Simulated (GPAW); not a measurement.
**TbCd in GPAW: convergence with plane-wave cutoff (eV)**

Input of the first run (plane-wave cutoff (eV) 300); the others differ in this setting and in those tied to it:

File run.py:

```python
from ase.dft.bandgap import bandgap
from ase.io import read, write
from ase.units import GPa
from gpaw import GPAW, PW

atoms = read('POSCAR')
atoms.set_initial_magnetic_moments([6.0, 0.0])

calc = GPAW(mode=PW(300),
            xc='LDA',
            kpts={'size': (6, 6, 6), 'gamma': True},
            occupations={'name': 'fermi-dirac', 'width': 0.05},
            nbands=30,
            convergence={'density': 1e-05, 'energy': 1e-05},
            maxiter=100,
            txt='gpaw.txt')
atoms.calc = calc
energy = atoms.get_potential_energy()
forces = atoms.get_forces()
stress = atoms.get_stress()
calc.write('gs.gpw')
write('result.traj', atoms)
print(f'Energy: {energy:.6f} eV')
print('Forces (eV/A):')
print(forces.round(4))
print('Stress (GPa):', (stress / GPa).round(3))
print('Moments:', calc.get_magnetic_moments().round(3))
print('Fermi level:', round(calc.get_fermi_level(), 4), 'eV')
print(f'Gap: {bandgap(calc)[0]:.4f} eV, direct: {bandgap(calc, direct=True)[0]:.4f} eV')
```

Contents of POSCAR:

```
TbCd
1.0
    3.7340000000      0.0000000000      0.0000000000
    0.0000000000      3.7340000000      0.0000000000
    0.0000000000      0.0000000000      3.7340000000
Tb Cd
1 1
Direct
    0.0000000000      0.0000000000      0.0000000000
    0.5000000000      0.5000000000      0.5000000000
```

Potentials or basis: the program's PAW data sets (release 1.2.1) made for this functional, pw.

Run with:

```bash
$ OMP_NUM_THREADS=1 python run.py
```

Hardware: 1 thread of Arm Neoverse V1 (shared host).

**Question.** The values tried are 300, 350, 400, 500, 600, 700, 800, 1000, 1200, loosest first. From which on does the pressure stay within 0.1 GPa of the tightest run that finished?

**Answer.** From 800 on.

| plane-wave cutoff (eV) | energy less the tightest run, at zero smearing (meV/atom) | pressure (GPa) | largest site moment (μB) | SCF cycles | CPU time (s) | peak memory (GiB) |
| --- | --- | --- | --- | --- | --- | --- |
| 300 | 354.24 | -6.00 | 5.69 | 15 | 23 | 0.18 |
| 350 | 238.01 | -6.90 | 5.68 | 15 | 37 | 0.19 |
| 400 | 123.14 | -6.36 | 5.68 | 15 | 39 | 0.2 |
| 500 | 23.37 | -3.78 | 5.67 | 15 | 38 | 0.21 |
| 600 | 14.27 | -3.26 | 5.68 | 15 | 67 | 0.24 |
| 700 | 7.47 | -3.37 | 5.67 | 15 | 72 | 0.25 |
| 800 | 2.96 | -3.20 | 5.67 | 15 | 73 | 0.27 |
| 1000 | 1.35 | -3.20 | 5.67 | 15 | 110 | 0.31 |
| 1200 | 0.00 | -3.15 | 5.67 | 15 | 140 | 0.35 |

Against the tightest run, the largest site moment stays within 0.02 μB from 300 on. Not settled before the last step: the energy (to 1 meV/atom). The tightest run that finished is the yardstick and may itself not be fully converged.

Caveat, for the tightest run too: one-centre terms of the f shell are cut off; the magnetic or orbital state may not be the lowest; spin-orbit coupling is left out, which moves the levels of the heavy elements; without U or exact exchange the f levels are misplaced, which can close gaps and shift moments and volumes. The state reached can hang on the start; a lower one may exist.
